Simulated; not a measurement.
Band table of NbRh

```yaml
crystal:
  lattice:
    - [2.84200, 0.00000, 0.00000]
    - [0.00000, 2.84200, 0.00000]
    - [0.00000, 0.00000, 3.80900]
  atoms:
    - { symbol: Nb, position: [0.00000, 0.00000, 0.00000] }
    - { symbol: Rh, position: [0.50000, 0.50000, 0.50000] }
```

Atom numbers follow the list: Nb1, Rh2.

The cell comes from COD entry 2310202, which wasn't checked; take it as a given geometry.

Theory: DFT, PBE, all-electron LAPW, scalar-relativistic.

Settings: a Γ-centred 14×14×11 k mesh, Fermi–Dirac smearing of 0.05 eV, basis error target 1 meV/atom, no spin polarisation.

Path points, in fractions of the reciprocal vectors: Γ (0.000, 0.000, 0.000), X (0.000, 0.500, 0.000), M (0.500, 0.500, 0.000), Z (0.000, 0.000, 0.500), R (0.000, 0.500, 0.500), A (0.500, 0.500, 0.500). Levels in eV from the Fermi level; bands 22 to 32, counted from the lowest band of the run. The gap is zero.

```
# k(1/Å) point b22 b23 b24 b25 b26 b27 b28 b29 b30 b31 b32
0.000 Γ -7.08 -5.51 -5.02 -2.28 -2.28 -0.94 -0.71 1.19 4.15 4.15 4.40
0.079 - -7.04 -5.49 -5.00 -2.29 -2.27 -0.92 -0.73 1.19 3.60 4.13 4.33
0.158 - -6.94 -5.42 -4.93 -2.34 -2.24 -0.87 -0.77 1.18 2.94 4.09 4.16
0.237 - -6.78 -5.31 -4.81 -2.41 -2.19 -0.85 -0.78 1.19 2.31 3.89 4.02
0.316 - -6.56 -5.18 -4.64 -2.50 -2.13 -0.95 -0.69 1.21 1.70 3.57 3.93
0.395 - -6.28 -5.03 -4.43 -2.61 -2.05 -1.06 -0.61 1.14 1.27 3.22 3.81
0.474 - -5.97 -4.85 -4.18 -2.72 -1.96 -1.18 -0.57 0.61 1.40 2.87 3.68
0.553 - -5.62 -4.67 -3.91 -2.82 -1.85 -1.31 -0.60 0.13 1.61 2.53 3.53
0.632 - -5.25 -4.47 -3.64 -2.92 -1.75 -1.43 -0.69 -0.30 1.86 2.21 3.38
0.711 - -4.88 -4.26 -3.39 -3.00 -1.64 -1.54 -0.82 -0.67 1.93 2.13 3.24
0.790 - -4.53 -4.03 -3.16 -3.07 -1.64 -1.54 -0.99 -0.99 1.69 2.36 3.10
0.869 - -4.24 -3.77 -3.12 -2.99 -1.72 -1.45 -1.25 -1.16 1.49 2.51 2.98
0.948 - -4.02 -3.50 -3.15 -2.90 -1.78 -1.44 -1.38 -1.32 1.35 2.58 2.88
1.026 - -3.90 -3.25 -3.17 -2.90 -1.81 -1.56 -1.42 -1.33 1.27 2.59 2.82
1.105 X -3.85 -3.18 -3.10 -2.97 -1.83 -1.60 -1.46 -1.32 1.24 2.59 2.80
1.184 - -3.82 -3.20 -3.14 -2.99 -1.96 -1.90 -1.23 -1.00 1.23 2.63 2.81
1.263 - -3.71 -3.28 -3.26 -3.11 -2.30 -2.02 -0.84 -0.56 1.21 2.75 2.85
1.342 - -3.53 -3.44 -3.40 -3.34 -2.68 -1.88 -0.40 -0.11 1.18 2.91 2.93
1.421 - -3.69 -3.63 -3.56 -3.26 -3.04 -1.58 0.05 0.35 1.16 2.99 3.12
1.500 - -3.95 -3.92 -3.74 -3.38 -2.94 -1.16 0.53 0.81 1.15 3.08 3.32
1.579 - -4.22 -4.20 -3.93 -3.69 -2.56 -0.66 1.01 1.15 1.26 3.18 3.50
1.658 - -4.49 -4.47 -4.12 -3.97 -2.13 -0.09 1.16 1.51 1.71 3.27 3.64
1.737 - -4.75 -4.70 -4.31 -4.22 -1.66 0.52 1.18 2.02 2.14 3.37 3.74
1.816 - -4.98 -4.90 -4.49 -4.43 -1.17 1.14 1.20 2.52 2.55 3.46 3.78
1.895 - -5.18 -5.07 -4.64 -4.61 -0.67 1.23 1.75 2.92 3.01 3.54 3.76
1.974 - -5.34 -5.21 -4.76 -4.74 -0.21 1.26 2.31 3.23 3.43 3.60 3.68
2.053 - -5.46 -5.30 -4.85 -4.84 0.19 1.31 2.81 3.48 3.56 3.65 3.73
2.132 - -5.53 -5.36 -4.91 -4.90 0.45 1.36 3.21 3.44 3.63 3.68 3.85
2.211 M -5.56 -5.38 -4.92 -4.92 0.54 1.39 3.39 3.39 3.69 3.69 3.84
2.322 - -5.51 -5.34 -4.90 -4.87 0.37 1.32 3.12 3.40 3.56 3.69 3.86
2.434 - -5.37 -5.23 -4.82 -4.72 -0.07 1.10 2.59 3.21 3.33 3.69 3.71
2.546 - -5.18 -5.03 -4.68 -4.48 -0.63 0.65 2.11 2.72 3.03 3.37 3.70
2.657 - -4.97 -4.78 -4.50 -4.14 -1.24 -0.01 1.76 2.17 2.55 2.92 3.71
2.769 - -4.78 -4.50 -4.28 -3.73 -1.85 -0.72 1.52 1.60 2.01 2.47 3.72
2.881 - -4.70 -4.30 -4.02 -3.26 -2.44 -1.31 1.09 1.38 1.45 2.10 3.75
2.992 - -4.81 -4.23 -3.74 -3.00 -2.76 -1.63 0.67 0.92 1.38 1.86 3.78
3.104 - -5.14 -4.34 -3.50 -3.44 -2.32 -1.65 0.42 0.44 1.40 1.88 3.82
3.216 - -5.60 -4.56 -3.94 -3.15 -2.04 -1.48 0.03 0.48 1.32 2.27 3.88
3.327 - -6.08 -4.84 -4.32 -2.87 -1.98 -1.24 -0.32 0.90 1.24 2.82 3.95
3.439 - -6.49 -5.11 -4.62 -2.62 -2.06 -1.01 -0.59 1.19 1.57 3.41 4.02
3.551 - -6.81 -5.33 -4.84 -2.44 -2.17 -0.84 -0.79 1.18 2.41 3.92 4.08
3.662 - -7.01 -5.47 -4.98 -2.32 -2.25 -0.90 -0.74 1.19 3.32 4.13 4.27
3.774 Γ -7.08 -5.51 -5.02 -2.28 -2.28 -0.94 -0.71 1.19 4.15 4.15 4.40
3.833 - -7.06 -5.50 -5.01 -2.27 -2.27 -0.96 -0.71 1.17 4.12 4.12 4.39
3.892 - -7.00 -5.47 -4.99 -2.25 -2.25 -1.01 -0.70 1.11 4.02 4.02 4.29
3.951 - -6.91 -5.41 -4.95 -2.21 -2.21 -1.08 -0.69 1.01 3.87 3.87 4.05
4.010 - -6.78 -5.34 -4.90 -2.17 -2.17 -1.19 -0.68 0.87 3.68 3.68 3.76
4.069 - -6.62 -5.24 -4.83 -2.11 -2.11 -1.31 -0.66 0.69 3.43 3.46 3.46
4.128 - -6.42 -5.13 -4.76 -2.04 -2.04 -1.46 -0.65 0.47 3.07 3.22 3.22
4.187 - -6.20 -5.01 -4.67 -1.97 -1.97 -1.61 -0.63 0.21 2.72 2.98 2.98
4.245 - -5.96 -4.88 -4.57 -1.88 -1.88 -1.78 -0.61 -0.08 2.39 2.74 2.74
4.304 - -5.71 -4.75 -4.46 -1.94 -1.80 -1.80 -0.59 -0.38 2.08 2.52 2.52
4.363 - -5.45 -4.63 -4.36 -2.10 -1.72 -1.72 -0.70 -0.57 1.82 2.32 2.32
4.422 - -5.21 -4.52 -4.26 -2.25 -1.65 -1.65 -0.99 -0.56 1.60 2.15 2.15
4.481 - -5.00 -4.43 -4.18 -2.37 -1.59 -1.59 -1.24 -0.55 1.44 2.02 2.02
4.540 - -4.86 -4.37 -4.12 -2.44 -1.56 -1.56 -1.41 -0.54 1.34 1.94 1.94
4.599 Z -4.81 -4.35 -4.10 -2.47 -1.54 -1.54 -1.48 -0.54 1.31 1.91 1.91
4.678 - -4.79 -4.33 -4.09 -2.48 -1.55 -1.52 -1.51 -0.59 1.35 1.94 1.96
4.757 - -4.74 -4.27 -4.05 -2.50 -1.59 -1.58 -1.46 -0.71 1.47 2.01 2.09
4.836 - -4.68 -4.21 -3.96 -2.48 -1.71 -1.63 -1.37 -0.89 1.66 2.12 2.28
4.915 - -4.64 -4.18 -3.79 -2.37 -1.85 -1.69 -1.25 -1.10 1.90 2.24 2.50
4.994 - -4.64 -4.22 -3.53 -2.15 -1.97 -1.77 -1.33 -1.10 2.18 2.36 2.74
5.073 - -4.69 -4.32 -3.21 -2.07 -1.86 -1.85 -1.55 -0.90 2.47 2.48 2.98
5.152 - -4.77 -4.45 -2.84 -2.12 -1.96 -1.76 -1.51 -0.64 2.53 2.79 3.21
5.231 - -4.87 -4.58 -2.55 -2.05 -2.00 -1.96 -1.20 -0.28 2.55 3.09 3.42
5.310 - -4.98 -4.72 -2.45 -2.15 -2.13 -1.62 -0.96 0.15 2.50 3.35 3.39
5.388 - -5.08 -4.84 -2.43 -2.28 -2.23 -1.11 -0.77 0.60 2.38 3.29 3.66
5.467 - -5.17 -4.94 -2.42 -2.39 -2.30 -0.62 -0.56 1.01 2.18 3.25 3.90
5.546 - -5.24 -5.01 -2.48 -2.41 -2.36 -0.51 0.00 1.34 1.88 3.22 4.05
5.625 - -5.29 -5.06 -2.53 -2.41 -2.39 -0.44 0.54 1.50 1.55 3.20 4.11
5.704 R -5.30 -5.07 -2.55 -2.41 -2.40 -0.42 1.01 1.09 1.62 3.19 4.13
5.783 - -5.27 -5.04 -2.57 -2.42 -2.40 -0.38 1.01 1.02 1.39 3.44 4.22
5.862 - -5.18 -4.96 -2.65 -2.47 -2.35 -0.27 0.83 0.91 1.00 3.97 4.23
5.941 - -5.02 -4.84 -2.77 -2.56 -2.29 -0.08 0.38 0.56 0.99 4.21 4.60
6.020 - -4.82 -4.67 -2.92 -2.67 -2.19 -0.15 0.18 0.25 0.96 4.17 5.22
6.099 - -4.56 -4.48 -3.09 -2.80 -2.08 -0.66 -0.08 0.52 0.93 4.14 5.71
6.178 - -4.27 -4.26 -3.26 -2.93 -1.95 -1.14 -0.41 0.89 0.93 4.11 6.24
6.257 - -4.06 -3.92 -3.44 -3.07 -1.80 -1.57 -0.73 0.84 1.37 4.11 6.81
6.336 - -3.86 -3.60 -3.57 -3.20 -1.96 -1.65 -1.03 0.79 1.83 4.16 7.41
6.415 - -3.75 -3.67 -3.31 -3.21 -2.31 -1.51 -1.29 0.73 2.23 4.32 8.03
6.494 - -3.88 -3.51 -3.40 -2.85 -2.60 -1.51 -1.39 0.67 2.51 4.63 8.67
6.573 - -3.98 -3.46 -3.37 -2.84 -2.52 -1.69 -1.31 0.61 2.65 5.06 8.64
6.652 - -4.05 -3.50 -3.27 -3.02 -2.23 -1.83 -1.28 0.57 2.71 5.52 8.64
6.731 - -4.10 -3.51 -3.21 -3.14 -2.02 -1.91 -1.29 0.55 2.73 5.87 8.66
6.810 A -4.11 -3.51 -3.19 -3.19 -1.93 -1.93 -1.31 0.55 2.74 6.01 8.67
6.921 - -4.08 -3.51 -3.18 -3.15 -2.02 -1.97 -1.28 0.56 2.73 5.75 8.63
7.033 - -4.00 -3.52 -3.16 -3.02 -2.20 -2.07 -1.24 0.60 2.69 5.12 8.42
7.145 - -3.86 -3.55 -3.13 -2.79 -2.40 -2.23 -1.27 0.67 2.59 4.33 7.96
7.256 - -3.67 -3.58 -3.08 -2.58 -2.50 -2.44 -1.39 0.76 2.40 3.50 7.20
7.368 - -3.60 -3.47 -3.03 -2.74 -2.67 -2.18 -1.56 0.88 2.11 2.69 6.45
7.480 - -3.61 -3.27 -2.97 -2.91 -2.90 -1.89 -1.72 1.02 1.79 1.91 5.83
7.591 - -3.62 -3.26 -3.16 -2.93 -2.90 -1.76 -1.72 1.17 1.19 1.59 5.27
7.703 - -3.63 -3.53 -3.39 -2.83 -2.74 -1.72 -1.67 0.53 1.33 1.57 4.76
7.815 - -3.86 -3.69 -3.59 -2.76 -2.51 -1.81 -1.50 -0.05 1.48 1.71 4.29
7.926 - -4.17 -3.81 -3.77 -2.69 -2.24 -1.86 -1.28 -0.54 1.62 1.82 3.66
8.038 - -4.44 -4.00 -3.91 -2.62 -1.96 -1.82 -1.05 -0.95 1.74 1.77 3.04
8.150 - -4.64 -4.18 -4.01 -2.55 -1.71 -1.71 -1.27 -0.82 1.59 1.84 2.49
8.261 - -4.77 -4.30 -4.08 -2.50 -1.59 -1.54 -1.47 -0.63 1.39 1.89 2.07
8.373 Z -4.81 -4.35 -4.10 -2.47 -1.54 -1.54 -1.48 -0.54 1.31 1.91 1.91
8.472 - -4.84 -4.35 -4.11 -2.46 -1.57 -1.54 -1.44 -0.59 1.37 1.98 1.98
8.570 - -4.93 -4.35 -4.12 -2.42 -1.63 -1.49 -1.35 -0.70 1.45 2.17 2.26
8.669 - -5.05 -4.37 -4.08 -2.40 -1.73 -1.38 -1.20 -0.85 1.44 2.39 2.81
8.767 - -5.17 -4.41 -3.99 -2.40 -1.84 -1.18 -1.04 -0.99 1.38 2.56 3.55
8.866 - -5.27 -4.45 -3.86 -2.42 -1.94 -1.12 -0.96 -0.84 1.32 2.64 3.93
8.964 - -5.31 -4.45 -3.71 -2.46 -2.02 -1.23 -0.84 -0.59 1.30 2.60 3.93
9.063 - -5.28 -4.42 -3.56 -2.49 -2.06 -1.33 -0.79 -0.40 1.39 2.48 3.89
9.161 - -5.18 -4.35 -3.42 -2.50 -2.05 -1.42 -0.81 -0.37 1.63 2.31 3.77
9.260 - -4.99 -4.24 -3.32 -2.51 -2.00 -1.49 -0.89 -0.49 1.96 2.10 3.58
9.358 - -4.74 -4.09 -3.24 -2.52 -1.93 -1.53 -1.02 -0.71 1.89 2.27 3.36
9.457 - -4.44 -3.91 -3.19 -2.54 -1.86 -1.51 -1.17 -0.98 1.66 2.48 3.13
9.555 - -4.14 -3.69 -3.15 -2.62 -1.83 -1.44 -1.34 -1.25 1.45 2.57 2.95
9.654 - -3.93 -3.40 -3.13 -2.78 -1.83 -1.52 -1.41 -1.35 1.30 2.59 2.84
9.752 X -3.85 -3.18 -3.10 -2.97 -1.83 -1.60 -1.46 -1.32 1.24 2.59 2.80
```

Time and hardware: the run behind this (2 atoms in its input) took 81 s of wall time on one thread of Arm Neoverse V1, with a peak memory of 0.77 GiB. The command was `dft run input.yaml --threads 1 --pin off --max-ram 2048MiB --backend cpu --events-out ev --progress --plain --runs-dir out`. The host was shared, and the program was a development build.
